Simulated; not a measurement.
# Calculated gradients around a point defect for WS2 with Se replacing S

Defect: Se replacing S, neutral cell, 54 atoms; a supercell of WS2 (space group P6_3/mmc) built from a COD entry, with the ions relaxed around the defect (PBE).

```
W Se S
1.0
     9.54000    0.00000    0.00000
    -4.77000    8.26188    0.00000
     0.00000    0.00000   12.50000
W Se S
18 1 35
Direct
  0.11111 0.22222 0.24945
  0.11106 0.55561 0.24934
  0.11106 0.88878 0.24934
  0.44456 0.22228 0.24934
  0.44456 0.55561 0.24934
  0.44444 0.88889 0.24939
  0.77772 0.22228 0.24934
  0.77778 0.55556 0.24942
  0.77772 0.88878 0.24934
  0.22324 0.11009 0.75058
  0.22324 0.44649 0.75058
  0.22227 0.77780 0.75167
  0.55553 0.11106 0.75167
  0.55563 0.44448 0.75120
  0.55553 0.77780 0.75167
  0.88685 0.11009 0.75058
  0.88885 0.44448 0.75120
  0.88885 0.77770 0.75120
  0.11111 0.22222 0.61192
  0.11110 0.55687 0.62569
  0.11110 0.88756 0.62569
  0.44577 0.22224 0.62569
  0.44577 0.55687 0.62569
  0.44444 0.88889 0.62614
  0.77646 0.22224 0.62569
  0.77778 0.55556 0.62573
  0.77646 0.88756 0.62569
  0.22219 0.11114 0.12390
  0.22219 0.44439 0.12390
  0.22223 0.77778 0.12385
  0.55555 0.11110 0.12385
  0.55561 0.44447 0.12386
  0.55555 0.77778 0.12385
  0.88895 0.11114 0.12390
  0.88886 0.44447 0.12386
  0.88886 0.77772 0.12386
  0.11111 0.22222 0.87395
  0.11096 0.55534 0.87681
  0.11096 0.88896 0.87681
  0.44438 0.22237 0.87681
  0.44438 0.55534 0.87681
  0.44444 0.88889 0.87730
  0.77799 0.22237 0.87681
  0.77778 0.55556 0.87672
  0.77799 0.88896 0.87681
  0.22240 0.11094 0.37475
  0.22240 0.44479 0.37475
  0.22222 0.77778 0.37490
  0.55556 0.11111 0.37490
  0.55561 0.44447 0.37493
  0.55556 0.77778 0.37490
  0.88854 0.11094 0.37475
  0.88886 0.44447 0.37493
  0.88886 0.77773 0.37493
```

Atom numbers follow the list; atoms alike are taken as one site, whose name carries the number of the first.

The defect sits at fractional position (0.1111, 0.2222, 0.6119).

Method: Kohn–Sham DFT, PBE, plane waves and PAW, scalar-relativistic, 420 eV cutoff, Γ-centred 3×3×2 k-points, Fermi–Dirac smearing 0.01 eV.

V_zz is the principal component of the electric field gradient with the largest magnitude, η = (V_xx − V_yy)/V_zz and C_Q = eQV_zz/h.

Moments used: Q(33S) = -69.40 mb. A dash for C_Q marks nuclei without such a moment.

The last gradient column comes from a run on the pure host: its own cell of 6 atoms at the same lattice, PBE, 12×12×3 k-points, ions relaxed with PBE. Small differences can come from the two k-meshes.

Problem. List the sites by distance from the defect with their parameters.

Solution. The run is not spin-polarised.

```json
{"site": "Se", "atoms alike": "1", "distance (Å)": "0.00", "V_zz (10²¹ V/m²)": "-5.77", "η": "0.00", "C_Q (MHz)": "–", "V_zz (η) in the pure host": "S -4.57 (0.00)"}
{"site": "W10", "atoms alike": "3", "distance (Å)": "2.54", "V_zz (10²¹ V/m²)": "-17.12", "η": "0.08", "C_Q (MHz)": "–", "V_zz (η) in the pure host": "-17.56 (0.00)"}
{"site": "S20", "atoms alike": "6", "distance (Å)": "3.20", "V_zz (10²¹ V/m²)": "-4.63", "η": "0.04", "C_Q (MHz)": "7.78", "V_zz (η) in the pure host": "-4.57 (0.00)"}
{"site": "S37", "atoms alike": "1", "distance (Å)": "3.28", "V_zz (10²¹ V/m²)": "-4.70", "η": "0.00", "C_Q (MHz)": "7.89", "V_zz (η) in the pure host": "-4.57 (0.00)"}
{"site": "S46", "atoms alike": "3", "distance (Å)": "3.49", "V_zz (10²¹ V/m²)": "-4.48", "η": "0.01", "C_Q (MHz)": "7.52", "V_zz (η) in the pure host": "-4.57 (0.00)"}
{"site": "W14", "atoms alike": "3", "distance (Å)": "4.06", "V_zz (10²¹ V/m²)": "-17.39", "η": "0.05", "C_Q (MHz)": "–", "V_zz (η) in the pure host": "-17.56 (0.00)"}
{"site": "W1", "atoms alike": "1", "distance (Å)": "4.53", "V_zz (10²¹ V/m²)": "-17.52", "η": "0.00", "C_Q (MHz)": "–", "V_zz (η) in the pure host": "-17.56 (0.00)"}
{"site": "S38", "atoms alike": "6", "distance (Å)": "4.59", "V_zz (10²¹ V/m²)": "-4.47", "η": "0.06", "C_Q (MHz)": "7.50", "V_zz (η) in the pure host": "-4.57 (0.00)"}
{"site": "S50", "atoms alike": "3", "distance (Å)": "4.72", "V_zz (10²¹ V/m²)": "-4.59", "η": "0.01", "C_Q (MHz)": "7.70", "V_zz (η) in the pure host": "-4.57 (0.00)"}
{"site": "W12", "atoms alike": "3", "distance (Å)": "5.16", "V_zz (10²¹ V/m²)": "-17.58", "η": "0.05", "C_Q (MHz)": "–", "V_zz (η) in the pure host": "-17.56 (0.00)"}
{"site": "S26", "atoms alike": "1", "distance (Å)": "5.51", "V_zz (10²¹ V/m²)": "-4.59", "η": "0.00", "C_Q (MHz)": "7.70", "V_zz (η) in the pure host": "-4.57 (0.00)"}
{"site": "S24", "atoms alike": "1", "distance (Å)": "5.51", "V_zz (10²¹ V/m²)": "-4.53", "η": "0.00", "C_Q (MHz)": "7.61", "V_zz (η) in the pure host": "-4.57 (0.00)"}
{"site": "W6", "atoms alike": "2", "distance (Å)": "7.13", "V_zz (10²¹ V/m²)": "-17.59", "η": "0.00", "C_Q (MHz)": "–", "V_zz (η) in the pure host": "-17.56 (0.00)"}
{"site": "S30", "atoms alike": "3", "distance (Å)": "7.80", "V_zz (10²¹ V/m²)": "-4.58", "η": "0.01", "C_Q (MHz)": "7.68", "V_zz (η) in the pure host": "-4.57 (0.00)"}
```

The nearest sites are listed, then the nearest (where missing) and the farthest of each element: 14 of 20 sites, with |V_zz| up to 17.55 on the others.

Against the pure host, among the host's own atoms, the gradient tensor moves most on W10 at 2.54 Å, by 2.89 along its most changed direction (V_zz from -17.56 to -17.12); on S30, the farthest listed (7.80 Å), it moves by 0.02.

The impurity has 3 W at 2.54 Å; also 7 S at 3.20–3.28 Å.

The defect repeats with the cell of 54 atoms, so it feels its images. W12, S26, S24, W6 and S30 lie about as near to a second image as to the first, so V_zz and η there (zeros too) aren't those beside a lone defect. The relaxation keeps the site symmetry 3m of the start, so the impurity can move only along its axis; a start off the site could end lower. Without spin–orbit coupling the gradients at and beside W can be off by some per cent, at some sites by more.

The relaxation (5 steps) took 4.4 min of wall time (17 min of CPU time) and 6.2 GiB at its peak, on 4 threads of Arm Neoverse V2 (aarch64; 8 cores open to the job, memory cap 8.0 GiB, no GPU), a shared host with a load of 0.6 a core.
